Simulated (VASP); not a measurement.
# WS2 in VASP: settings compared

Aim: see how the results for WS2 move with the level of theory and the settings. Levels: HSE06, LDA, PBE+D3(BJ). Tasks: band structure, phonons.

All numbers are computed with VASP 6.6.1; they aren't measurements. Logs are shortened: lines on timing, memory, paths and dates and some standing lists are left out, and cuts for length are marked.

### Step 1. The structure

The cell holds a slab with vacuum, 6 atoms: a = 3.157 Å, b = 3.157 Å, c = 27.375 Å, α = 90.00°, β = 90.00°, γ = 120.00°.

### Step 2. Band structure, HSE06

The input, POSCAR:

```
WS2                                     
1.0
    3.1569157002      0.0000000000      0.0000000000
   -1.5784578502      2.7339691901      0.0000000000
    0.0000000000      0.0000000000     27.3750000000
  S               W             
     4     2
Direct
     0.3333333300000021    0.6666666699999979    0.3313428986672218
     0.3333333300000021    0.6666666699999979    0.4464617994737156
     0.6666666699999979    0.3333333300000021    0.5535382005262846
     0.6666666699999979    0.3333333300000021    0.6686571013327782
     0.6666666699999979    0.3333333300000021    0.3889361809795308
     0.3333333300000021    0.6666666699999979    0.6110638190204694
```

The input, INCAR.step1:

```
  ALGO = Normal
  DIPOL = 0.5 0.5 0.500
  EDIFF = 1E-5
  ENCUT = 520
  GGA = PE
  IDIPOL = 3
  ISIF = 2
  ISMEAR = 0
  KPAR = 4
  LASPH = True
  LCHARG = False
  LDIPOL = True
  LMAXMIX = 4
  LREAL = False
  LVACPOTAV = True
  LVHAR = True
  LWAVE = True
  NBANDS = 35
  NELM = 80
  PREC = Accurate
  SIGMA = 0.03
```

The input, INCAR.step2:

```
  ALGO = Normal
  DIPOL = 0.5 0.5 0.500
  EDIFF = 1E-7
  ENCUT = 520
  GGA = PE
  HFSCREEN = 0.2
  IDIPOL = 3
  ISIF = 2
  ISMEAR = 0
  ISTART = 1
  KPAR = 4
  LASPH = True
  LCHARG = False
  LDIPOL = True
  LHFCALC = True
  LMAXMIX = 4
  LREAL = False
  LVACPOTAV = True
  LVHAR = True
  LWAVE = False
  NBANDS = 35
  NELM = 80
  PREC = Accurate
  PRECFOCK = Fast
  SIGMA = 0.03
```

The input, KPOINTS:

```
k-points
0
Gamma
  6 6 1
```

The input, KPOINTS_OPT:

```
explicit points
3
Reciprocal
 0.0000000000  0.0000000000  0.0000000000 1
 0.5000000000  0.0000000000  0.0000000000 1
 0.3333333300  0.3333333300  0.0000000000 1
```

Potentials or basis: VASP PAW PBE potentials, release 64 (S, W_sv).

The run is started by

```
$ cat potpaw_PBE.64/S/POTCAR potpaw_PBE.64/W_sv/POTCAR > POTCAR
$ cp INCAR.step1 INCAR
$ mpirun -np 4 vasp_std > vasp.out
$ cp INCAR.step2 INCAR
$ mpirun -np 4 vasp_std > vasp.out
```

OUTCAR:

```text
EDIFF = 1E-7
   ENCUT = 520
   GGA = PE
   HFSCREEN = 0.2
   ISIF = 2
   ISMEAR = 0
   ISTART = 1
   LASPH = True
   LHFCALC = True
   LREAL = False
   NELM = 80
   PREC = Accurate
   PRECFOCK = Fast

 ion  position               nearest neighbor table
   1  0.333  0.667  0.331-   5 2.41   5 2.41   5 2.41
   2  0.333  0.667  0.446-   5 2.41   5 2.41   5 2.41
   3  0.667  0.333  0.554-   6 2.41   6 2.41   6 2.41
   4  0.667  0.333  0.669-   6 2.41   6 2.41   6 2.41
   5  0.667  0.333  0.389-   2 2.41   2 2.41   2 2.41   1 2.41   1 2.41   1 2.41
   6  0.333  0.667  0.611-   3 2.41   3 2.41   3 2.41   4 2.41   4 2.41   4 2.41

  LATTYP: Found a hexagonal cell.
 ALAT       =     3.1569157002
 C/A-ratio  =     8.6714383910

  Lattice vectors:

 A1 = (   3.1569157002,   0.0000000000,   0.0000000000)
 A2 = (  -1.5784578502,   2.7339691901,   0.0000000000)
 A3 = (   0.0000000000,   0.0000000000,  27.3750000000)

Analysis of symmetry for initial positions (statically):
=====================================================================
 Subroutine PRICEL returns:
 Original cell was already a primitive cell.

 Routine SETGRP: Setting up the symmetry group for a
 hexagonal supercell.

 Subroutine GETGRP returns: Found 12 space group operations
 (whereof 12 operations were pure point group operations)
 out of a pool of 24 trial point group operations.

The static configuration has the point symmetry D_3d.

Analysis of symmetry for dynamics (positions and initial velocities):
=====================================================================
 Subroutine PRICEL returns:
 Original cell was already a primitive cell.

 Routine SETGRP: Setting up the symmetry group for a
 hexagonal supercell.

 Subroutine GETGRP returns: Found 12 space group operations
 (whereof 12 operations were pure point group operations)
 out of a pool of 24 trial point group operations.

The dynamic configuration has the point symmetry D_3d.

 Subroutine INISYM returns: Found 12 space group operations
 (whereof 12 operations are pure point group operations),
 and found     1 'primitive' translations

----------------------------------------------------------------------------------------

                                     Primitive cell

  volume of cell :     236.2712

  direct lattice vectors                    reciprocal lattice vectors
     3.156915700  0.000000000  0.000000000     0.316764873  0.182884285  0.000000000
    -1.578457850  2.733969190  0.000000000     0.000000000  0.365768570  0.000000000
     0.000000000  0.000000000 27.375000000     0.000000000  0.000000000  0.036529680

  length of vectors
     3.156915700  3.156915697 27.375000000     0.365768569  0.365768570  0.036529680

  position of ions in fractional coordinates (direct lattice)
     0.333333330  0.666666670  0.331342899
     0.333333330  0.666666670  0.446461799
     0.666666670  0.333333330  0.553538201
     0.666666670  0.333333330  0.668657101
     0.666666670  0.333333330  0.388936181
     0.333333330  0.666666670  0.611063819

  ion indices of the primitive-cell ions
   primitive index   ion index
                 1           1
                 2           2
                 3           3
                 4           4
                 5           5
                 6           6

----------------------------------------------------------------------------------------

 KPOINTS: k-points

Automatic generation of k-mesh.
 Grid dimensions read from file:
 generate k-points for:    6    6    1

 Generating k-lattice:

  Cartesian coordinates                     Fractional coordinates (reciprocal lattice)
     0.052794145  0.030480714  0.000000000     0.166666667  0.000000000  0.000000000
     0.000000000  0.060961428  0.000000000     0.000000000  0.166666667  0.000000000
     0.000000000  0.000000000  0.036529680     0.000000000  0.000000000  1.000000000

  Length of vectors
     0.060961428  0.060961428  0.036529680

  Shift w.r.t. Gamma in fractional coordinates (k-lattice)
     0.000000000  0.000000000  0.000000000

 Subroutine IBZKPT returns following result:
 ===========================================

 Found      7 irreducible k-points:

 Following reciprocal coordinates:
            Coordinates               Weight
  0.000000  0.000000  0.000000      1.000000
  0.166667 -0.000000  0.000000      6.000000
  0.333333 -0.000000  0.000000      6.000000
  0.500000  0.000000  0.000000      3.000000
  0.166667  0.166667  0.000000      6.000000
  0.333333  0.166667  0.000000     12.000000
  0.333333  0.333333  0.000000      2.000000
   k-points           NKPTS =      7   k-points in BZ     NKDIM =     36   number of bands    NBANDS=     35
   number of dos      NEDOS =    301   number of ions     NIONS =      6
   total plane-waves  NPLWV = 120960
   dimension x,y,z NGX =    24 NGY =   24 NGZ =  210
   dimension x,y,z NGXF=    48 NGYF=   48 NGZF=  420
   ions per type =               4   2
   NGX,Y,Z   is equivalent  to a cutoff of  12.64, 12.64, 12.75 a.u.
   NGXF,Y,Z  is equivalent  to a cutoff of  25.28, 25.28, 25.51 a.u.
 SYSTEM =  unknown system
   PREC   = accura    normal or accurate (medium, high low for compatibility)
   ISTART =      1    job   : 0-new  1-cont  2-samecut
   ICHARG =      0    charge: 1-file 2-atom 10-const
   ISPIN  =      1    spin polarized calculation?
   LNONCOLLINEAR =      F non collinear calculations
   LSORBIT =      F    spin-orbit coupling
   LASPH  =      T    aspherical Exc in radial PAW
   ENCUT  =  520.0 eV  38.22 Ry    6.18 a.u.   5.87  5.87 50.90*2*pi/ulx,y,z
   NELM   =     80;   NELMIN=  2; NELMDL=  0     # of ELM steps
   EDIFF  = 0.1E-06   stopping-criterion for ELM
   LREAL  =      F    real-space projection
   EDIFFG = 0.1E-05   stopping-criterion for IOM
   NSW    =      0    number of steps for IOM
   IBRION =     -1    ionic relax: 0-MD 1-quasi-New 2-CG
   NFREE  =      0    steps in history (QN), initial steepest desc. (CG)
   ISIF   =      2    stress and relaxation
   ISYM   =      3    0-nonsym 1-usesym 2-fastsym
   POTIM  = 0.5000    time-step for ionic-motion
   TEBEG  =    0.0;   TEEND  =   0.0 temperature during run
   PSTRESS=    0.0 pullay stress
   NELECT =      52.0000    total number of electrons
   NUPDOWN=      -1.0000    fix difference up-down
   EMIN   =  10.00;   EMAX   =-10.00  energy-range for DOS
   EFERMI =   0.00;   METHOD = LEGACY
   ISMEAR =     0;   SIGMA  =   0.03  broadening in eV -4-tet -1-fermi 0-gaus
   EFERMI_NEDOS =   21; number of points for ismear=-14 and -15
   IALGO  =     38    algorithm
   IMIX   =      1    mixing-type and parameters
     AMIX     =   0.40;   BMIX     =  1.00
     AMIX_MAG =   1.60;   BMIX_MAG =  1.00
  volume/ion in A,a.u.               =      39.38       265.74
  Fermi-wavevector in a.u.,A,eV,Ry     =   0.988414  1.867832 13.292387  0.976963
  Thomas-Fermi vector in A             =   2.119939
   LORBIT       =      0    0 simple, 1 ext, 2 COOP (PROOUT), +10 PAW based schemes
   GGA     = PE    functional components
   LHFCALC =     T    Hartree Fock is set to
   PRECFOCK=fast      Normal, Fast or Accurate (Low or Medium for compatibility)
   ENCUT4O =  -1.0   cutoff for four orbital integrals eV
   NKREDX  =     1    reduce k-point grid by
   NKREDY  =     1    reduce k-point grid by
   NKREDZ  =     1    reduce k-point grid by
   AEXX    =    0.2500 exact exchange contribution
   HFSCREEN=    0.2000 screening length (either q_TF or 0.3 A-1)
   HFSCREENC=   0.2000 screening length for correlation (either q_TF or 0.3 A-1)
   ENCUTFOCK=  -1.0 apply spherical cutoff to Coloumb kernel
   IVDW    =     0    specifies the selected vdW correction
   LEPSILON=     F    determine dielectric tensor
   LRPA    =     F    only Hartree local field effects (RPA)
 non-spin polarized calculation
 Gauss-broadening in eV      SIGMA  =   0.03
  energy-cutoff  :      520.00
  volume of cell :      236.27
 maximum number of plane-waves:      6378
 NGX is ok and might be reduce to    24
  NGX = 14; NGY = 14; NGZ =126

 number of electron      51.9999991 magnetization

 dipolmoment           0.000000      0.000000      0.000000 electrons x Angstroem

 Free energy of the ion-electron system (eV)
  ---------------------------------------------------
  ext. energy  EPLUGINS =         0.00000000
  ---------------------------------------------------
  free energy    TOTEN  =       -56.31981020 eV

  energy without entropy =      -56.31981020  energy(sigma->0) =      -56.31981020

 E-fermi :   0.2237     XC(G=0):  -4.3604

 val. band max:       -0.0184838503   @ k =   0.0000   0.0000   0.0000
 cond. band min:       1.9306856429   @ k =   0.1667   0.1667   0.0000
 fundamental gap:      1.9491694933
 Fermi energy:         0.2236949355

 k-point     1 :       0.0000    0.0000    0.0000
  band No.  band energies     occupation
      1     -78.4537      2.00000
      2     -78.4537      2.00000
      3     -41.2516      2.00000
      4     -41.2516      2.00000
      5     -41.0282      2.00000
      6     -41.0282      2.00000
[... 27 lines left out ...]
     34       3.4181      0.00000
     35       5.3087      0.00000

 k-point     2 :       0.1667   -0.0000    0.0000
  band No.  band energies     occupation
      1     -78.4476      2.00000
      2     -78.4476      2.00000
      3     -41.2313      2.00000
      4     -41.2312      2.00000
      5     -41.1421      2.00000
      6     -41.1421      2.00000
[... 27 lines left out ...]
     34       4.0862      0.00000
     35       5.9362      0.00000
[... 150 lines left out ...]
     34       5.6679      0.00000
     35       6.7006      0.00000

 k-point     7 :       0.3333    0.3333    0.0000
  band No.  band energies     occupation
      1     -78.4263      2.00000
      2     -78.4263      2.00000
      3     -41.3499      2.00000
      4     -41.3499      2.00000
      5     -41.3261      2.00000
      6     -41.3260      2.00000
[... 27 lines left out ...]
     34       6.1956      0.00000
     35       7.1660      0.00000

------------------------ aborting loop because EDIFF is reached ----------------------------------------

  FORCE on cell =-STRESS in cart. coord.  units (eV):
  Direction    XX          YY          ZZ          XY          YZ          ZX
  --------------------------------------------------------------------------------------
  -------------------------------------------------------------------------------------
  Total       -0.9447023     -0.9447023     -1.9684130      0.0000000      0.0000000     -0.0000000
  in kB       -6.4061164     -6.4061164    -13.3479960      0.0000000      0.0000000     -0.0000000
  external PRESSURE =      -8.7200763 kB  Pullay stress =       0.0000000 kB

 VOLUME and BASIS-vectors are now :
 -----------------------------------------------------------------------------
  energy-cutoff  :      520.00
  volume of cell :      236.27
      direct lattice vectors                 reciprocal lattice vectors
     3.156915700  0.000000000  0.000000000     0.316764873  0.182884285  0.000000000
    -1.578457850  2.733969190  0.000000000     0.000000000  0.365768570  0.000000000
     0.000000000  0.000000000 27.375000000     0.000000000  0.000000000  0.036529680

 POSITION                                       TOTAL-FORCE (eV/Angst)
 -----------------------------------------------------------------------------------
     -0.00000      1.82265      9.07051         0.000000      0.000000      0.449851
     -0.00000      1.82265     12.22189         0.000000      0.000000     -0.583308
      1.57846      0.91132     15.15311        -0.000000      0.000000      0.583308
      1.57846      0.91132     18.30449         0.000000     -0.000000     -0.449851
      1.57846      0.91132     10.64713         0.000000     -0.000000     -0.088876
     -0.00000      1.82265     16.72787        -0.000000      0.000000      0.088876
 -----------------------------------------------------------------------------------
    total drift:                               -0.000000     -0.000000      0.000008

  FREE ENERGIE OF THE ION-ELECTRON SYSTEM (eV)
  ---------------------------------------------------
  free  energy   TOTEN  =       -56.3198101960 eV

  energy  without entropy=      -56.3198101960  energy(sigma->0) =      -56.31981020

 vacuum level on the upper side and lower side of the slab         5.639         5.639
```

It took 26 min on 4 MPI ranks of Intel Xeon 6975P-C (Granite Rapids), shared host; peak memory 0.51 GiB.

Results:

```
Free energy                            : -56.3198 eV
Largest force                          : 0.583 eV/Å
Band gap on the k mesh                 : 1.95 eV, indirect (least direct gap 2.39 eV)
Band gap along the path                : 2.04 eV, indirect (least direct gap 2.39 eV)
Ionisation potential of the upper face : 5.66 eV
```

Forces in eV/Å, atoms in the order of the input:
```
S    0.000  0.000  0.450
S    0.000  0.000 -0.583
S    0.000  0.000  0.583
S    0.000  0.000 -0.450
W    0.000  0.000 -0.089
W    0.000  0.000  0.089
```

Levels at points of the mesh, in eV from the valence-band top:
| k point | band 22 | band 23 | band 24 | band 25 | band 26 | band 27 | band 28 | band 29 | band 30 | band 31 |
| --- | --- | --- | --- | --- | --- | --- | --- | --- | --- | --- |
| (0.00, 0.00, 0.00) | -2.22 | -2.18 | -2.18 | -0.80 | 0.00 | 3.24 | 3.24 | 3.27 | 3.27 | 3.33 |
| (0.50, 0.00, 0.00) | -2.99 | -1.96 | -1.83 | -1.66 | -1.54 | 3.25 | 3.28 | 3.62 | 3.80 | 4.31 |

Caveat: the PAW data sets were made with another functional, which shifts forces and pressure a little; spin-orbit coupling is left out, which moves the levels of the heavy elements.

[end of part 1 of 2]
